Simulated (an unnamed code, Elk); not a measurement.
## S L2,3-edge absorption of MnS

```
CELL_PARAMETERS angstrom
0.00000 2.61225 2.61225
2.61225 0.00000 2.61225
2.61225 2.61225 0.00000
ATOMIC_POSITIONS crystal
Mn 0.00000 0.00000 0.00000
S 0.50000 0.50000 0.50000
```

Atom numbers follow the list: Mn1, S2.

The geometry is COD entry 9005930, unchecked; take it as a test cell.

Runs of this kind can end on a higher state of the open shell or of the magnetic order, so this needn't be the ground state of the method.

Computed with DFT, PBE, all-electron APW+lo, Dirac cores, scalar-relativistic bands with second-variational spin-orbit coupling (Elk 11.2.3 with local patches).

Numerical set-up: a Γ-centred 11×11×11 k mesh, Fermi–Dirac smearing of 0.272 eV, R·Kmax = 8 on the mean sphere radius, lmax = 10, spin-polarised from start moments Mn1 up, magnetisation along z, ending with a spin moment of 4.51 μB in the cell; Elk's stock basis has no local orbital for empty d or f shells, so empty levels can lie too high; the unnamed code's LAPW agrees with Elk's plain run of this crystal in finding no gap and within 0.2 μB a magnetic atom in the moment (where the two part, Elk's levels and gaps are left out); second-variational spin–orbit splittings of p shells run somewhat low.

The S 2p shell is put among the bands by a local orbital, and Im ε is summed over dipole transitions between independent particles: no core hole and no many-body shifts, Lorentzian width 0.27 eV, then smoothed by a Gaussian of σ = 0.45 eV. The mean is that of the xx, yy and zz components. Energies count from the threshold (the core level to the lowest empty state), 150 eV on the Kohn–Sham scale; measured edges lie higher. Transitions from the deeper spin–orbit partner start 1.3 eV higher, and overlap the range shown. Heights depend on the basis, and the smearing of the occupations adds weight just under the threshold. Peak positions grow less certain, by 1 to 2 eV, past some 12 eV over an onset, and fine ripples come from the finite k mesh.

Intensity scaled to 100 at the maximum of the mean:

```tsv
E − threshold (eV)	mean
-1.5	4
-1.0	5
-0.5	7
-0.1	10
0.4	15
0.9	22
1.4	29
1.8	34
2.3	38
2.8	42
3.3	50
3.7	59
4.2	67
4.7	73
5.2	77
5.6	78
6.1	80
6.6	82
7.0	85
7.5	88
8.0	86
8.5	81
8.9	74
9.4	66
9.9	57
10.4	52
10.8	49
11.3	50
11.8	54
12.3	58
12.7	62
13.2	67
13.7	72
14.2	77
14.6	80
15.1	82
15.6	85
16.1	92
16.5	99
17.0	98
17.5	90
18.0	84
```

Q: List the distinct peaks of the mean spectrum (prominence of 5 units or more within this range), on the full energy grid.

A: 7.6 eV (88), 16.7 eV (100).

Wall-clock times with 2 atoms in the input: unnamed code, 32 s, on one thread of Arm Neoverse N1 (where recorded). Some hosts were shared, so the times are rough. The unnamed code was a development build.
